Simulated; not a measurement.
# Computed properties of PbSO3 (P2_1/m)

All numbers come from a PAW code. No magnetic order and no zero-point or thermal motion.

A 10-atom cell of PbSO3 started from a crystallographic database, relaxed with r2SCAN+rVV10. It is monoclinic, P2_1/m (No. 11); conventional cell a = 4.489 Å, b = 5.311 Å, c = 6.275 Å, β = 105.5°, 14.42 Å³ an atom. Pb has 9 O at 2.57–2.86 Å; S has 3 O at 1.53–1.54 Å; O has 1 S at 1.53 Å and 3 Pb at 2.69–2.86 Å; O has 1 S at 1.54 Å and 3 Pb at 2.57–2.81 Å.

```
CELL_PARAMETERS angstrom
4.48889 0.00000 0.04007
0.00000 5.31081 0.00000
-1.72975 0.00000 6.03171
ATOMIC_POSITIONS crystal
Pb 0.64863 0.25000 0.27656
Pb 0.35137 0.75000 0.72344
S 0.08684 0.75000 0.17284
S 0.91316 0.25000 0.82716
O 0.73498 0.75000 0.13499
O 0.26502 0.25000 0.86501
O 0.19836 0.52281 0.32556
O 0.80164 0.02281 0.67444
O 0.80164 0.47719 0.67444
O 0.19836 0.97719 0.32556
```

Band edges at fixed r2SCAN+rVV10 geometry:
```
  level  k mesh  gap (eV)    kind  edges  least direct gap (eV)
    PBE   6×6×4      3.39  direct     Y₂                   3.39
PBE+SOC   6×6×4      2.86  direct     Y₂                   2.86
 r2SCAN   6×6×4      3.83  direct     Y₂                   3.83
  HSE06   4×4×4      4.52  direct     Y₂                   4.52
   PBE0   4×4×4      5.24  direct     Y₂                   5.24
```
PBE: smearing of 0.02 eV; the others have fixed occupations.
Wave cutoffs: 420 eV, 500 eV (r2SCAN).

HSE06 gives a direct gap of 4.52 eV at Y₂. Spin-orbit coupling changes the PBE gap by -0.532 eV, to 2.86 eV.

r2SCAN covers 39 % of the step from PBE to HSE06. Spin-orbit coupling moves PBE's least or direct gap by up to 0.532 eV, so it has to be included where a tenth of an eV counts. Among these functionals the gap stays direct.

Only the levels marked +SOC include spin-orbit coupling.

The meshes of the hybrids are coarse, so their gaps aren't converged to the digits shown.

Cost: 7 timed runs behind this (inputs of 10 atoms) needed 14 s to 3.4 min of wall time each (median 72 s), on 2 threads of AMD EPYC 7R13 (Zen 3), plus one NVIDIA H100 GPU for 3 of the runs. Of these: PBE band structure, 14 s on 2 threads; r2SCAN single point, 21 s on 2 threads; HSE06 single point, 78 s on one NVIDIA H100 GPU, with 2 threads; PBE0 single point, 86 s on one NVIDIA H100 GPU, with 2 threads; r2SCAN+rVV10 relaxation, 3.4 min on 2 threads. The times give a sense of scale, and aren't a controlled comparison. The hosts were shared, and the program was a development build.
